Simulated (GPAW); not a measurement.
Crystal: TaS2.

```
Ta S
1.0
     3.33852    0.00000    0.00000
    -1.66926    2.89124    0.00000
     0.00000    0.00000   12.55107
Ta S
2 4
Direct
  0.00000 0.00000 0.75000
  0.00000 0.00000 0.25000
  0.33333 0.66667 0.37347
  0.66667 0.33333 0.87347
  0.66667 0.33333 0.62653
  0.33333 0.66667 0.12653
```

The cell is a database's computed one.

```yaml
Program: GPAW 26.7.0
Task: relaxation of cell and atoms
Functional: PBE
Potentials_or_basis: GPAW PAW data sets (gpaw-data 1.2.1)
Cutoff: 600 eV
Basis: pw
k_mesh: 6 × 6 × 2
Occupations: fermi-dirac, width 0.05 eV
Spin: no spin polarisation
```

At the start: pressure 1.7 GPa; volume 20.19 Å³/atom.

Task: Where does the relaxation end?

Result: Over 14 steps the energy falls by 6.6 meV/atom and the volume is 22.04 Å³/atom (+9.2 %); space group P6_3/mmc (No. 194, to 0.05 Å).

Step by step:
```csv
step,energy change (eV),largest force (eV/Å),pressure (GPa),volume (Å³)
1,0.0000,0.2992,1.74,121.15
2,-0.0073,0.1872,1.18,121.34
3,-0.0139,0.0269,0.13,121.73
4,-0.0142,0.0336,0.11,121.76
5,-0.0190,0.1221,-0.13,122.46
6,-0.0227,0.1427,-0.02,123.18
7,-0.0264,0.0990,0.45,124.10
8,-0.0278,0.0406,0.79,124.63
9,-0.0290,0.0108,1.00,125.15
10,-0.0312,0.0758,1.12,126.29
11,-0.0344,0.1147,0.96,128.18
12,-0.0377,0.0883,0.48,130.37
13,-0.0393,0.0281,0.07,131.74
14,-0.0398,0.0011,-0.03,132.26
```

Final structure:
```yaml
crystal:
  lattice:
    - [3.33951, 0.00000, 0.00000]
    - [-1.66976, 2.89210, 0.00000]
    - [0.00000, 0.00000, 13.69418]
  atoms:
    - { symbol: Ta, position: [0.00000, 0.00000, 0.75000] }
    - { symbol: Ta, position: [0.00000, 0.00000, 0.25000] }
    - { symbol: S, position: [0.33333, 0.66667, 0.36451] }
    - { symbol: S, position: [0.66667, 0.33333, 0.86450] }
    - { symbol: S, position: [0.66667, 0.33333, 0.63549] }
    - { symbol: S, position: [0.33333, 0.66667, 0.13550] }
```

Caveat: the k mesh is coarse (spacing up to 0.36 Å⁻¹), so the values aren't converged; the real-space grid changes only in steps as the cell moves; this functional lacks dispersion, which binds the layers, so the pressure and a relaxed spacing across them are unreliable.

Time and hardware: the PBE cell relaxation behind this (6 atoms in its input) took 9.5 min of wall time on one thread of AMD EPYC 7R43 (Zen 3). The host was shared, so the time is rough.
